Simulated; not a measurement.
ZnSnN2 (Pna2_1) from a database of computed structures: an output whose functional has been blanked. Cell and atoms come from a relaxation with r2SCAN.

```xyz
16
Lattice="5.8473 0.0000 0.0000 0.0000 6.7333 0.0000 0.0000 0.0000 5.4732" Properties=species:S:1:pos:R:3 pbc="T T T"
Zn    3.4071    5.8916    5.4668
Zn    2.4402    0.8416    2.7302
Zn    5.3638    2.5250    2.7302
Zn    0.4834    4.2083    5.4668
Sn    3.4391    2.5256    5.4688
Sn    2.4082    4.2077    2.7322
Sn    5.3318    5.8922    2.7322
Sn    0.5155    0.8410    5.4688
N     3.4056    2.5208    2.0705
N     2.4417    4.2125    4.8071
N     5.3653    5.8874    4.8071
N     0.4820    0.8458    2.0705
N     3.3907    5.8964    2.0452
N     2.4566    0.8369    4.7818
N     5.3803    2.5298    4.7818
N     0.4670    4.2035    2.0452
```

```
scf.n_extra_bands = 8 over 72 filled bands (N_el = 144.0): the run solves 80 bands
Crystal: 16 atoms, lattice volume = 215.487 Å³
Basis set: ecut = 500 eV, 5491 PW (Γ)
Symmetry: 4 space group operations
Space group: Pna21 (ITA 33)
k-points: 36 of 96 (time reversal used)
SCF converged after 9 iterations
Free energy (F): -40537.159760 eV
Fermi energy:    9.589016 eV
--- Per-component energies (eV) ---
  E_band       = -80.442898
  E_kinetic    = 2313.658568
  E_local      = -11335.932615
  E_nonlocal   = 2718.317671
  E_hartree    = 5375.420713
  E_xc         = -2461.580681
  E_vxc        = -1295.866810
  E_paw        = -25102.637878
  E_vpaw       = -3307.337691
  E_vtau       = 75.885321
  E_ewald      = -12046.379800
  E_core_change = 1.974288
--- Forces (eV/Å), atoms counted from 1 ---
  atom   1  Zn      0.00294    -0.00233    -0.00285
  atom   2  Zn    -0.00294      0.00233    -0.00285
  atom   3  Zn    -0.00294    -0.00233    -0.00285
  atom   4  Zn      0.00294      0.00233    -0.00285
  atom   5  Sn    -0.00223    -0.00067      0.00050
  atom   6  Sn      0.00223      0.00067      0.00050
  atom   7  Sn      0.00223    -0.00067      0.00050
  atom   8  Sn    -0.00223      0.00067      0.00050
  atom   9  N       0.00323      0.00132    -0.00025
  atom  10  N     -0.00323    -0.00132    -0.00025
  atom  11  N     -0.00323      0.00132    -0.00025
  atom  12  N       0.00323    -0.00132    -0.00025
  atom  13  N       0.00195    -0.00412      0.00257
  atom  14  N     -0.00195      0.00412      0.00257
  atom  15  N     -0.00195    -0.00412      0.00257
  atom  16  N       0.00195      0.00412      0.00257
--- Stress (GPa, compression-positive) ---
       -0.033300       0.000000       0.000000
        0.000000      -0.011428       0.000000
        0.000000       0.000000       0.021853
  P = ⅓ Tr σ = -0.0076 GPa (-0.076 kbar)
--- Band table (eV; the first three rows and the last of 36) ---
  k-point 0: bands = […, 8.6790, 8.6832, 8.7764, 9.5156, 9.5514, 9.5890, 10.1197, 12.8577, 13.7531, 14.3304, …]
  k-point 1: bands = […, 8.5739, 8.6158, 8.7700, 8.7960, 9.4883, 9.5231, 10.9598, 12.8559, 13.3808, 14.3226, …]
  k-point 2: bands = […, 8.4012, 8.5050, 8.8944, 8.9540, 9.3199, 9.3457, 11.8977, 12.8059, 13.0649, 14.0696, …]
  k-point 35: bands = […, 8.0226, 8.0226, 8.2030, 8.2030, 8.4047, 8.4047, 13.7132, 13.7132, 13.7374, 13.7374, …]
```

The file bands.tsv (bands near the Fermi energy, numbered from 0, rounded):
```tsv
# k_distance	band_67	band_68	band_69	band_70	band_71	band_72	band_73	band_74	band_75
# fermi_ev = 9.589016
# [0, 0, 0] at k_distance = 0.000000
# [0.5, 0, 0] at k_distance = 0.537274
# [0.5, 0.5, 0] at k_distance = 1.003852
# [0, 0.5, 0] at k_distance = 1.541126
# [0, 0, 0.5] at k_distance = 2.280832
# [0.5, 0, 0.5] at k_distance = 2.818106
# [0.5, 0.5, 0.5] at k_distance = 3.284684
# [0, 0.5, 0.5] at k_distance = 3.821958
# levels_relative_to = fermi_ev
0.000	-0.906	-0.813	-0.073	-0.038	0.000	0.531	3.269	4.164	4.741
0.537	-1.003	-0.640	-0.640	-0.397	-0.397	2.928	2.928	4.302	4.302
1.004	-1.246	-0.857	-0.857	-0.849	-0.849	3.545	3.545	4.189	4.189
1.541	-1.540	-0.589	-0.589	-0.427	-0.427	2.679	2.679	5.062	5.062
2.281	-1.244	-0.493	-0.493	-0.463	-0.463	2.956	2.956	3.829	3.829
2.818	-1.502	-1.014	-1.014	-1.014	-1.014	3.600	3.600	3.600	3.600
3.285	-1.566	-1.386	-1.386	-1.184	-1.184	4.124	4.124	4.148	4.148
3.822	-1.370	-1.076	-1.076	-0.930	-0.930	3.741	3.741	4.572	4.572
```
In order the rows are Γ, X, S, Y, Z, U, R, T.

Task: Which functional gave these numbers?
A. PBE
B. DDH-PBE0
C. LDA
D. r2SCAN

Result: D. r2SCAN. The term E_vtau belongs to a meta-GGA, which reads the kinetic-energy density. There is no exchange loop, so no exact exchange. The stress vanishes on a cell relaxed with r2SCAN. r2SCAN gives a direct gap of 0.53 eV at Γ. Within one family of functionals the choice rests on the size of the gap and stress, not on a line of the log.

Wall time 7.4 s on 1 × NVIDIA H100 80GB HBM3 with 2 threads of AMD EPYC 7R13 Processor (Zen 3), with other jobs on the host, load about 1.1 per core; peak host memory 1.5 GiB.

Calculated for a static, non-magnetic cell.

Spin-orbit coupling is left out, which matters wherever the heavy atoms make up the band edges.
